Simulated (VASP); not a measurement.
# TiNi (P2_1/m) in VASP: further runs

Aim: see how the results for TiNi move with the level of theory and the settings. Levels: PBEsol, r2SCAN. Tasks: relaxation of cell and atoms.

Program: VASP 6.6.1. These are calculated values, not measurements. Logs are shortened: lines on timing, memory, paths and dates and some standing lists are left out, and cuts for length are marked.

### Step 1. The structure

The structure is monoclinic, space group P2_1/m (No. 11). The conventional cell has a = 2.884 Å, b = 4.106 Å, c = 4.667 Å, α = 90.00°, β = 97.94°, γ = 90.00°. Around Ti (site symmetry m) lie 7 Ni at 2.51 to 2.62 Å and 2 Ti at 2.88 Å. Ni (site symmetry m) has 7 Ti at 2.51 to 2.62 Å and 4 Ni at 2.61 to 2.88 Å as nearest neighbours.

### Step 2. Relaxation of cell and atoms, PBEsol

INCAR

```
SYSTEM = TiNi
PREC = Accurate
ENCUT = 600
EDIFF = 1E-6
ISMEAR = 1
SIGMA = 0.1
LREAL = .FALSE.
LASPH = .TRUE.
NELM = 80
ALGO = Normal
ISIF = 3
LWAVE = .FALSE.
LCHARG = .FALSE.
GGA = PS
IBRION = 2
NSW = 90
EDIFFG = -0.01
KPAR = 2
```

KPOINTS

```
regular mesh
0
G
  14 10 8
  0 0 0
```

POSCAR

```
TiNi
1.0
    2.8837000000      0.0000000000      0.0000000000
    0.0000000000      4.1062000000      0.0000000000
   -0.6445746915      0.0000000000      4.6226773873
Ti Ni
2 2
Direct
    0.4113000000      0.7500000000      0.7184000000
    0.5887000000      0.2500000000      0.2816000000
    0.9613000000      0.2500000000      0.8252000000
    0.0387000000      0.7500000000      0.1748000000
```

Potentials or basis: VASP PAW PBE potentials, release 64 (Ti_sv, Ni).

The run is started by

```
cat potpaw_PBE.64/Ti_sv/POTCAR potpaw_PBE.64/Ni/POTCAR > POTCAR
mpirun -np 2 vasp_std > vasp.out
```

OUTCAR:

```text
SYSTEM = TiNi
   PREC = Accurate
   ENCUT = 600
   EDIFF = 1E-6
   ISMEAR = 1
   LREAL = .FALSE.
   LASPH = .TRUE.
   NELM = 80
   ISIF = 3
   GGA = PS
   IBRION = 2
   NSW = 90
   EDIFFG = -0.01

 ion  position               nearest neighbor table
   1  0.411  0.750  0.718-   4 2.51   3 2.52   3 2.52   4 2.60   3 2.60   3 2.60   4 2.62
   2  0.589  0.250  0.282-   3 2.51   4 2.52   4 2.52   3 2.60   4 2.60   4 2.60   3 2.62
   3  0.961  0.250  0.825-   2 2.51   1 2.52   1 2.52   2 2.60   1 2.60   1 2.60   4 2.61   4 2.61
                             2 2.62
   4  0.039  0.750  0.175-   1 2.51   2 2.52   2 2.52   1 2.60   2 2.60   2 2.60   3 2.61   3 2.61
                             1 2.62

  LATTYP: Found a simple monoclinic cell.
 ALAT       =     2.8837000000
 B/A-ratio  =     1.4239345286
 C/A-ratio  =     1.6185456185
 COS(beta)  =    -0.1381014465

  Lattice vectors:

 A1 = (   2.8837000000,   0.0000000000,   0.0000000000)
 A2 = (   0.0000000000,   4.1062000000,   0.0000000000)
 A3 = (  -0.6445746915,   0.0000000000,   4.6226773873)

Analysis of symmetry for initial positions (statically):
=====================================================================
 Subroutine PRICEL returns:
 Original cell was already a primitive cell.

 Routine SETGRP: Setting up the symmetry group for a
 simple monoclinic supercell.

 Subroutine GETGRP returns: Found  4 space group operations
 (whereof  2 operations were pure point group operations)
 out of a pool of  4 trial point group operations.

The static configuration has the point symmetry S_2 .
 The point group associated with its full space group is C_2h.

Analysis of symmetry for dynamics (positions and initial velocities):
=====================================================================
 Subroutine PRICEL returns:
 Original cell was already a primitive cell.

 Routine SETGRP: Setting up the symmetry group for a
 simple monoclinic supercell.

 Subroutine GETGRP returns: Found  4 space group operations
 (whereof  2 operations were pure point group operations)
 out of a pool of  4 trial point group operations.

The dynamic configuration has the point symmetry S_2 .
 The point group associated with its full space group is C_2h.

 Subroutine INISYM returns: Found  4 space group operations
 (whereof  2 operations are pure point group operations),
 and found     1 'primitive' translations

----------------------------------------------------------------------------------------

                                     Primitive cell

  volume of cell :      54.7373

  direct lattice vectors                    reciprocal lattice vectors
     2.883700000  0.000000000  0.000000000     0.346776710  0.000000000  0.048353686
     0.000000000  4.106200000  0.000000000     0.000000000  0.243534168  0.000000000
    -0.644574692  0.000000000  4.622677387     0.000000000  0.000000000  0.216324852

  length of vectors
     2.883700000  4.106200000  4.667400000     0.350131641  0.243534168  0.216324852

  position of ions in fractional coordinates (direct lattice)
     0.411300000  0.750000000  0.718400000
     0.588700000  0.250000000  0.281600000
     0.961300000  0.250000000  0.825200000
     0.038700000  0.750000000  0.174800000

  ion indices of the primitive-cell ions
   primitive index   ion index
                 1           1
                 2           2
                 3           3
                 4           4

----------------------------------------------------------------------------------------

 KPOINTS: regular mesh

Automatic generation of k-mesh.
 Grid dimensions read from file:
 generate k-points for:   14   10    8

 Generating k-lattice:

  Cartesian coordinates                     Fractional coordinates (reciprocal lattice)
     0.024769765  0.000000000  0.003453835     0.071428571  0.000000000  0.000000000
     0.000000000  0.024353417  0.000000000     0.000000000  0.100000000  0.000000000
     0.000000000  0.000000000  0.027040606     0.000000000  0.000000000  0.125000000

  Length of vectors
     0.025009403  0.024353417  0.027040606

  Shift w.r.t. Gamma in fractional coordinates (k-lattice)
     0.000000000  0.000000000  0.000000000

 Subroutine IBZKPT returns following result:
 ===========================================

 Found    348 irreducible k-points:

 Following reciprocal coordinates:
            Coordinates               Weight
  0.000000  0.000000  0.000000      1.000000
  0.071429  0.000000  0.000000      2.000000
  0.142857  0.000000  0.000000      2.000000
  0.214286  0.000000  0.000000      2.000000
  0.285714  0.000000  0.000000      2.000000
  0.357143  0.000000  0.000000      2.000000
[... 16 lines left out ...]
  0.428571  0.200000  0.000000      4.000000
  0.500000  0.200000  0.000000      2.000000
 [... further k-points ...]
   k-points           NKPTS =    348   k-points in BZ     NKDIM =    348   number of bands    NBANDS=     26
   number of dos      NEDOS =    301   number of ions     NIONS =      4
   total plane-waves  NPLWV =  34560
   dimension x,y,z NGX =    24 NGY =   36 NGZ =   40
   dimension x,y,z NGXF=    48 NGYF=   72 NGZF=   80
   ions per type =               2   2
   NGX,Y,Z   is equivalent  to a cutoff of  13.84, 14.58, 14.25 a.u.
   NGXF,Y,Z  is equivalent  to a cutoff of  27.67, 29.15, 28.49 a.u.
 SYSTEM =  TiNi
   PREC   = accura    normal or accurate (medium, high low for compatibility)
   ISTART =      0    job   : 0-new  1-cont  2-samecut
   ICHARG =      2    charge: 1-file 2-atom 10-const
   ISPIN  =      1    spin polarized calculation?
   LNONCOLLINEAR =      F non collinear calculations
   LSORBIT =      F    spin-orbit coupling
   LASPH  =      T    aspherical Exc in radial PAW
   ENCUT  =  600.0 eV  44.10 Ry    6.64 a.u.   5.76  8.20  9.32*2*pi/ulx,y,z
   NELM   =     80;   NELMIN=  2; NELMDL= -5     # of ELM steps
   EDIFF  = 0.1E-05   stopping-criterion for ELM
   LREAL  =      F    real-space projection
   EDIFFG = -.1E-01   stopping-criterion for IOM
   NSW    =     90    number of steps for IOM
   IBRION =      2    ionic relax: 0-MD 1-quasi-New 2-CG
   NFREE  =      1    steps in history (QN), initial steepest desc. (CG)
   ISIF   =      3    stress and relaxation
   ISYM   =      2    0-nonsym 1-usesym 2-fastsym
   POTIM  = 0.5000    time-step for ionic-motion
   TEBEG  =    0.0;   TEEND  =   0.0 temperature during run
   PSTRESS=    0.0 pullay stress
   NELECT =      44.0000    total number of electrons
   NUPDOWN=      -1.0000    fix difference up-down
   EMIN   =  10.00;   EMAX   =-10.00  energy-range for DOS
   EFERMI =   0.00;   METHOD = LEGACY
   ISMEAR =     1;   SIGMA  =   0.10  broadening in eV -4-tet -1-fermi 0-gaus
   EFERMI_NEDOS =   21; number of points for ismear=-14 and -15
   IALGO  =     38    algorithm
   IMIX   =      4    mixing-type and parameters
     AMIX     =   0.40;   BMIX     =  1.00
     AMIX_MAG =   1.60;   BMIX_MAG =  1.00
  volume/ion in A,a.u.               =      13.68        92.35
  Fermi-wavevector in a.u.,A,eV,Ry     =   1.522175  2.876493 31.524910  2.317015
  Thomas-Fermi vector in A             =   2.630790
   LORBIT       =      0    0 simple, 1 ext, 2 COOP (PROOUT), +10 PAW based schemes
   GGA     = PS    functional components
   LHFCALC =     F    Hartree Fock is set to
   AEXX    =    0.0000 exact exchange contribution
   IVDW    =     0    specifies the selected vdW correction
   LEPSILON=     F    determine dielectric tensor
   LRPA    =     F    only Hartree local field effects (RPA)
 conjugate gradient relaxation of ions
 non-spin polarized calculation
 Methfessel and Paxton  Order N= 1 SIGMA  =   0.10
  energy-cutoff  :      600.00
  volume of cell :       54.74
 maximum number of plane-waves:      1852
   NGX = 11   NGY = 17   NGZ = 19

--------------------------------------- Ionic step        1  -------------------------------------------

 number of electron      44.0000008 magnetization

 Free energy of the ion-electron system (eV)
  ---------------------------------------------------
  ext. energy  EPLUGINS =         0.00000000
  ---------------------------------------------------
  free energy    TOTEN  =       -30.53882166 eV

  energy without entropy =      -30.54050609  energy(sigma->0) =      -30.53938314

------------------------ aborting loop because EDIFF is reached ----------------------------------------

  FORCE on cell =-STRESS in cart. coord.  units (eV):
  Direction    XX          YY          ZZ          XY          YZ          ZX
  --------------------------------------------------------------------------------------
  -------------------------------------------------------------------------------------
  Total       -1.5374994     -2.5445166     -2.0095014      0.0000000      0.0000000     -0.2479113
  in kB      -45.0030308    -74.4787035    -58.8186604      0.0000000      0.0000000     -7.2564309
  external PRESSURE =     -59.4334649 kB  Pullay stress =       0.0000000 kB
[... 23 lines left out ...]
  energy  without entropy=      -30.5405060925  energy(sigma->0) =      -30.53938314

--------------------------------------- Ionic step        2  -------------------------------------------

 number of electron      43.9999990 magnetization

 E-fermi :  10.0017     XC(G=0): -12.9045

 val. band max:       10.0006095516   @ k =  -0.2143   0.1000   0.3750
 cond. band min:      10.0034045057   @ k =   0.0000   0.1000   0.0000
 fundamental gap:      0.0027949541
 Fermi energy:        10.0016813292

 k-point     1 :       0.0000    0.0000    0.0000
  band No.  band energies     occupation
      1     -46.7405      2.00000
      2     -46.6821      2.00000
      3     -23.1916      2.00000
      4     -23.1645      2.00000
      5     -22.9830      2.00000
      6     -22.9229      2.00000
[... 756 lines left out ...]
  FREE ENERGIE OF THE ION-ELECTRON SYSTEM (eV)
  ---------------------------------------------------
  free  energy   TOTEN  =       -30.5801254579 eV

  energy  without entropy=      -30.5817615849  energy(sigma->0) =      -30.58067083

[... ionic steps 4 to 35 ...]

--------------------------------------- Ionic step       36  -------------------------------------------

 number of electron      43.9999992 magnetization

------------------------ aborting loop because EDIFF is reached ----------------------------------------

  FORCE on cell =-STRESS in cart. coord.  units (eV):
  Direction    XX          YY          ZZ          XY          YZ          ZX
  --------------------------------------------------------------------------------------
  -------------------------------------------------------------------------------------
  Total        0.0355758      0.0013939      0.0193295      0.0000000      0.0000000     -0.0026740
  in kB        1.0753031      0.0421308      0.5842464      0.0000000      0.0000000     -0.0808246
  external PRESSURE =       0.5672268 kB  Pullay stress =       0.0000000 kB
[... 61 lines left out ...]
  energy  without entropy=      -30.5953978332  energy(sigma->0) =      -30.59462553

--------------------------------------- Ionic step       38  -------------------------------------------

 number of electron      43.9999992 magnetization

 Free energy of the ion-electron system (eV)
  ---------------------------------------------------
  ext. energy  EPLUGINS =         0.00000000
  ---------------------------------------------------
  free energy    TOTEN  =       -30.59430017 eV

  energy without entropy =      -30.59542240  energy(sigma->0) =      -30.59467424

 E-fermi :   9.4497     XC(G=0): -12.6686

 val. band max:        9.4482197499   @ k =   0.0000   0.1000   0.0000
 cond. band min:       9.4504723393   @ k =  -0.1429   0.1000   0.1250
 fundamental gap:      0.0022525894
 Fermi energy:         9.4496578711

 k-point     1 :       0.0000    0.0000    0.0000
  band No.  band energies     occupation
      1     -47.3450      2.00000
      2     -47.3008      2.00000
      3     -23.7691      2.00000
      4     -23.7363      2.00000
      5     -23.6094      2.00000
      6     -23.5408      2.00000
[... 718 lines left out ...]
  FREE ENERGIE OF THE ION-ELECTRON SYSTEM (eV)
  ---------------------------------------------------
  free  energy   TOTEN  =       -30.5943001673 eV

  energy  without entropy=      -30.5954223956  energy(sigma->0) =      -30.59467424

 reached required accuracy - stopping structural energy minimisation
```

Run time: 52 min. Hardware: 2 MPI ranks of Intel Xeon 6975P-C (Granite Rapids), shared host; peak memory 0.66 GiB.

Results:

```yaml
Free_energy: -30.5943 eV
Relaxed_volume: 13.25 Å³/atom
Relaxed_cell: a = 2.887 Å, b = 3.983 Å, c = 4.711 Å, α = 90.00°, β = 101.88°, γ = 90.00°
Space_group_after_relaxing_to_0.05_Å: P2_1/m (No. 11)
Energy_gained_by_relaxing: 13.9 meV/atom
Ionic_steps: 38
Pressure_after_relaxing: 0.0 GPa
Largest_force_after_relaxing: 0.007 eV/Å
Band_gap_on_the_k_mesh: none (metal or under the smearing width)
```

Forces on the atoms (eV/Å):
```
Ti   0.004  0.000 -0.005
Ti  -0.004  0.000  0.005
Ni  -0.005  0.000 -0.001
Ni   0.005  0.000  0.001
```

Stress tensor (GPa, compression positive):
```
 0.05  0.00 -0.06
 0.00 -0.09  0.00
-0.06  0.00 -0.02
```

The path:
| step | energy change (eV) | largest force (eV/Å) | pressure (GPa) | volume (Å³) |
| --- | --- | --- | --- | --- |
| 1 | 0.0000 | 0.1505 | -5.94 | 54.74 |
| 2 | 0.0011 | 0.2598 | 7.38 | 50.81 |
| 3 | -0.0413 | 0.1159 | 0.09 | 52.74 |
| 4 | -0.0413 | 0.1188 | 0.27 | 52.70 |
| 5 | -0.0451 | 0.0785 | 0.29 | 52.71 |
| 6 | -0.0470 | 0.0966 | 0.24 | 52.74 |
| 7 | -0.0470 | 0.0775 | 0.20 | 52.73 |
| 8 | -0.0482 | 0.0685 | -0.14 | 52.88 |
| 9 | -0.0487 | 0.0550 | -0.94 | 53.21 |
| 10 | -0.0489 | 0.0578 | -0.78 | 53.12 |
| 11 | -0.0494 | 0.0522 | -0.68 | 53.08 |
| 12 | -0.0503 | 0.0594 | -0.12 | 52.97 |
| 13 | -0.0504 | 0.0697 | 0.09 | 52.93 |
| 14 | -0.0508 | 0.0669 | 0.12 | 52.93 |
| 15 | -0.0520 | 0.0603 | 0.10 | 52.92 |
| 16 | -0.0533 | 0.0464 | 0.19 | 52.91 |
| 17 | -0.0523 | 0.1171 | 0.33 | 52.87 |
| 18 | -0.0535 | 0.0485 | 0.29 | 52.90 |
| 19 | -0.0540 | 0.0497 | -0.40 | 53.12 |
| 20 | -0.0540 | 0.0497 | -0.52 | 53.11 |
| 21 | -0.0540 | 0.0496 | -0.32 | 53.07 |
| 22 | -0.0547 | 0.0238 | -0.24 | 53.03 |
| 23 | -0.0549 | 0.0172 | 0.16 | 52.96 |
| 24 | -0.0550 | 0.0109 | 0.15 | 52.97 |
| 25 | -0.0550 | 0.0206 | -0.13 | 53.06 |
| 26 | -0.0550 | 0.0194 | -0.24 | 53.05 |
| 27 | -0.0550 | 0.0167 | -0.12 | 53.03 |
| 28 | -0.0552 | 0.0182 | -0.02 | 53.00 |
| 29 | -0.0552 | 0.0224 | 0.19 | 52.95 |
| 30 | -0.0553 | 0.0218 | 0.20 | 52.97 |
| 31 | -0.0552 | 0.0326 | -0.16 | 53.06 |
| 32 | -0.0553 | 0.0264 | -0.04 | 53.02 |
| 33 | -0.0553 | 0.0251 | -0.10 | 53.01 |
| 34 | -0.0553 | 0.0227 | 0.00 | 52.99 |
| 35 | -0.0554 | 0.0196 | 0.06 | 53.00 |
| 36 | -0.0555 | 0.0117 | 0.06 | 53.01 |
| 37 | -0.0554 | 0.0225 | 0.07 | 53.03 |
| 38 | -0.0555 | 0.0066 | -0.02 | 53.02 |

Final structure:
```yaml
crystal:
  lattice:
    - [2.88526, 0.00000, -0.10202]
    - [0.00000, 3.98324, 0.00000]
    - [-0.80666, 0.00000, 4.64160]
  atoms:
    - { symbol: Ti, position: [0.38845, 0.75000, 0.71568] }
    - { symbol: Ti, position: [0.61155, 0.25000, 0.28432] }
    - { symbol: Ni, position: [0.93870, 0.25000, 0.82917] }
    - { symbol: Ni, position: [0.06130, 0.75000, 0.17083] }
```

Levels at points of the mesh, in eV from the Fermi level:
```tsv
k point	band 20	band 21	band 22	band 23	band 24	band 25
(0.00, 0.00, 0.00)	-1.66	-0.50	0.17	0.43	0.48	1.60
(0.50, 0.00, 0.00)	-1.29	-1.19	-0.60	-0.13	0.56	1.15
(0.00, 0.50, 0.00)	-1.68	-0.71	-0.71	0.50	0.50	1.19
(0.50, 0.50, 0.00)	-0.95	-0.54	-0.54	-0.16	-0.16	0.86
(0.00, 0.00, 0.50)	-1.77	-0.73	0.12	0.16	0.65	0.68
(0.50, 0.00, 0.50)	-1.24	-0.94	-0.48	0.04	0.78	1.02
(0.00, 0.50, 0.50)	-1.75	-1.20	-1.20	0.27	0.27	1.40
(0.50, 0.50, 0.50)	-0.81	-0.04	-0.04	0.32	0.32	0.62
```

Caveat: the PAW data sets were made with another functional, which shifts forces and pressure a little. Spin polarisation is off, so any magnetic state and its effect on volume and gap are missing.

(Continued in part 2 of 3.)
